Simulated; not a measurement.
Here is a calculation.

Contents of input.yaml:

```yaml
crystal:
  lattice:
    - [2.7099397941, 0.0, 0.0]
    - [0.0, 2.7099397941, 0.0]
    - [0.0, 0.0, 3.57832]
  atoms:
    - { symbol: Pt, position: [0.0, 0.0, 0.0] }
    - { symbol: Ni, position: [0.5, 0.5, 0.5], spin: 1.0 }
kpoints:
  mp_grid: { grid: [8, 8, 6] }
  band_path:
    path:
      - [0.0, 0.0, 0.0]
      - [0.0, 0.5, 0.0]
      - [0.5, 0.5, 0.0]
      - [0.0, 0.0, 0.0]
      - [0.0, 0.0, 0.5]
      - [0.0, 0.5, 0.5]
      - [0.5, 0.5, 0.5]
      - [0.0, 0.0, 0.5]
    npoints: 10
scf:
  occupations: { method: fermi_dirac, width: 0.05 }
hamiltonian:
  xc: pbesol
  pseudopotentials: { kind: all_electron, lapw: { basis_error: 0.001 } }
magnetization:
  spin_polarized: true
output:
  forces: true
  stress: true
  eigenvalues: true
```

Potentials or basis: all-electron LAPW, scalar-relativistic.

The run is started by

```sh
$ dft run input.yaml --threads 2 --pin off --max-ram 6144MiB --backend cpu --events-out ev --progress --plain --runs-dir out
```

Question: Estimate the band gap along the path.

Answer: None (metal or under the smearing width).

Question: What does it give for the pressure?

Answer: -5.3 GPa.

Question: What does it give for the net moment?

Answer: 1.14 μB per cell.

Levels at the corners of the path, in eV from the Fermi level:
Spin up:
```
point  band 27  band 28  band 29  band 30  band 31  band 32  band 33  band 34  band 35  band 36
    Γ    -1.71    -1.14    -0.21    -0.12    -0.12     2.95    10.79    11.61    11.61    17.94
    X    -2.59    -1.87    -1.75    -1.46     0.23     2.28    10.91    11.29    13.86    13.95
    M    -0.17    -0.15    -0.15     0.78     1.54     1.54     7.85     9.74    11.23    13.04
    Γ    -1.71    -1.14    -0.21    -0.12    -0.12     2.95    10.79    11.61    11.61    17.94
    Z    -2.09    -1.91    -1.91    -1.75    -1.30    -0.67    15.66    16.27    16.58    16.58
    R    -0.80    -0.49    -0.47    -0.35    -0.15    -0.10     5.06     6.95    16.69    17.06
    A    -1.48    -1.36    -0.78     0.79     7.11     7.12     7.12     8.48     9.05     9.05
    Z    -2.09    -1.91    -1.91    -1.75    -1.30    -0.67    15.66    16.27    16.58    16.58
```
Spin down:
| point | band 26 | band 27 | band 28 | band 29 | band 30 | band 31 | band 32 | band 33 | band 34 | band 35 |
| --- | --- | --- | --- | --- | --- | --- | --- | --- | --- | --- |
| Γ | -1.65 | -1.12 | -0.58 | 0.30 | 0.61 | 0.61 | 2.99 | 11.00 | 11.67 | 11.67 |
| X | -2.03 | -1.99 | -1.17 | -1.08 | -0.77 | 0.83 | 2.51 | 11.07 | 11.55 | 13.97 |
| M | -0.01 | 0.40 | 0.68 | 0.68 | 1.07 | 1.56 | 1.56 | 8.12 | 9.96 | 11.31 |
| Γ | -1.65 | -1.12 | -0.58 | 0.30 | 0.61 | 0.61 | 2.99 | 11.00 | 11.67 | 11.67 |
| Z | -1.82 | -1.82 | -1.19 | -0.95 | -0.95 | -0.46 | -0.42 | 15.81 | 16.35 | 16.72 |
| R | -1.56 | -0.46 | -0.33 | -0.09 | 0.31 | 0.38 | 0.52 | 5.44 | 7.21 | 16.69 |
| A | -2.18 | -1.14 | -0.86 | 0.00 | 1.07 | 7.31 | 7.38 | 7.38 | 8.76 | 9.17 |
| Z | -1.82 | -1.82 | -1.19 | -0.95 | -0.95 | -0.46 | -0.42 | 15.81 | 16.35 | 16.72 |

Caveat: the k mesh is thin for a metal, which can move the energy by tens of meV per atom; spin-orbit coupling is left out, which moves the levels of the heavy elements.

Timing: the PBEsol band structure behind this (2 atoms in its input) took 42 s on 2 threads of Arm Neoverse V1, with a peak memory of 0.6 GiB. The host was shared, and the program was a development build.
